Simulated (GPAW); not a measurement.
Wanted: an ASE script for a GPAW 26.7.0 run.

```
Task                : relaxation of cell and atoms
Functional          : PBEsol
Potentials or basis : PAW data sets generated in the run's folder for this functional
Cutoff              : 600 eV
Basis               : pw
k mesh              : 6 × 8 × 8
Occupations         : fermi-dirac, width 0.05 eV
Spin                : no spin polarisation
Maxiter             : 150
Optimizer           : BFGS
Fmax                : 0.02 eV/Å
Max steps           : 60
Convergence         : density=1e-05 forces=0.0001
```

Crystal: TiSi.

```xyz
2
Lattice="3.7989 0.0000 0.0000 0.0000 1.8067 2.1395 0.0000 -1.8067 2.1395" Properties=species:S:1:pos:R:3 pbc="T T T"
Ti    0.0000    0.0000    0.1919
Si    1.8995    0.0000    2.3819
```

The cell comes from a database or a generator and needn't be the stable form of this composition.

One way to write it, as run:

run.py

```python
from ase import Atoms
from ase.filters import FrechetCellFilter
from ase.io import write
from ase.optimize import BFGS
from gpaw import GPAW, PW, setup_paths

setup_paths.insert(0, '.')

atoms = Atoms(['Ti', 'Si'],
              cell=[[3.798949, 0.0, 0.0],
                    [0.0, 1.806697, 2.139481],
                    [0.0, -1.806697, 2.139481]],
              scaled_positions=[[0.0, 0.044836, 0.044836],
                                [0.5, 0.556664, 0.556664]],
              pbc=True)

calc = GPAW(mode=PW(600),
            xc='PBEsol',
            kpts={'size': (6, 8, 8), 'gamma': True},
            occupations={'name': 'fermi-dirac', 'width': 0.05},
            nbands=18,
            convergence={'density': 1e-05, 'forces': 0.0001},
            maxiter=150,
            txt='gpaw.txt')
atoms.calc = calc
opt = BFGS(FrechetCellFilter(atoms), trajectory='relax.traj', logfile='-')
done = opt.run(fmax=0.02, steps=60)
calc.write('gs.gpw')
write('result.traj', atoms)
print('Converged:', done)
print('Cell:', atoms.cell.cellpar().round(4))
print('Volume:', round(atoms.get_volume(), 4))
print(atoms.get_scaled_positions().round(5))
```

Potentials or basis: PAW data sets generated in the run's folder for this functional, pw.

The run is started by

```console
$ gpaw-setup -f PBEsol Si Ti
$ OMP_NUM_THREADS=1 python run.py
```

It gave:

- Relaxed volume: 14.13 Å³/atom
- Relaxed cell: a = 3.810 Å, b = 2.731 Å, c = 2.731 Å, α = 83.70°, β = 90.00°, γ = 90.00°
- Space group after relaxing (to 0.05 Å): Cmmm (No. 65)
- Energy gained by relaxing: 12.7 meV/atom
- Ionic steps: 11
- Pressure after relaxing: -0.1 GPa
- Band gap on the k mesh: none (metal or under the smearing width)

Caveat: the real-space grid changes only in steps as the cell moves.

Run time: 4.2 min on 1 thread of Arm Neoverse V1, on a shared host, peak memory 0.26 GiB.
